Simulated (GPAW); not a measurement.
The system is Rh.

```
Rh
1.0
     2.73098    0.00000    0.00000
    -1.36549    2.36510    0.00000
     0.00000    0.00000    4.42849
Rh
2
Direct
  0.33333 0.66667 0.25000
  0.66667 0.33333 0.75000
```

This isn't the form of Rh at room conditions, which is fcc.

| Item | Value |
| --- | --- |
| Program | GPAW 26.7.0 |
| Task | relaxation of cell and atoms |
| Functional | PBEsol |
| Dispersion | D3 |
| Potentials or basis | PAW data sets generated in the run's folder for this functional |
| Cutoff | 600 eV |
| Basis | pw |
| k mesh | 8 × 8 × 5 |
| Occupations | fermi-dirac, width 0.05 eV |
| Spin | no spin polarisation |

At the start: pressure -17.1 GPa; volume 14.30 Å³/atom.

Problem. How do energy, volume and symmetry change on relaxing?

Solution. Over 6 steps the energy falls by 54.0 meV/atom and the volume is 13.38 Å³/atom (-6.4 %); space group P6_3/mmc (No. 194, to 0.05 Å).

The path:
```csv
step,energy change (eV),largest force (eV/Å),pressure (GPa),volume (Å³)
1,0.0000,0.0000,-17.06,28.60
2,-0.0782,0.0000,-9.45,27.69
3,-0.1074,0.0000,1.26,26.66
4,-0.1078,0.0000,-0.02,26.77
5,-0.1078,0.0000,-0.05,26.77
6,-0.1079,0.0000,-0.01,26.77
```

Final structure:
```cif
data_structure
_symmetry_space_group_name_H-M 'P 1'
_symmetry_Int_Tables_number 1
_cell_length_a 2.6783
_cell_length_b 2.6783
_cell_length_c 4.3089
_cell_angle_alpha 90.000
_cell_angle_beta 90.000
_cell_angle_gamma 120.000
_cell_volume 26.77
loop_
_atom_site_label
_atom_site_type_symbol
_atom_site_fract_x
_atom_site_fract_y
_atom_site_fract_z
_atom_site_occupancy
Rh1 Rh 0.33333 0.66667 0.25000 1
Rh2 Rh 0.66667 0.33333 0.75000 1
```

Caveat: the real-space grid changes only in steps as the cell moves; pairwise dispersion overbinds metals, which lowers pressure and volume.

Time and hardware: the PBEsol+D3 cell relaxation behind this (2 atoms in its input) took 60 s on one thread of Intel Xeon Platinum 8488C (Sapphire Rapids). The host was shared with other jobs.
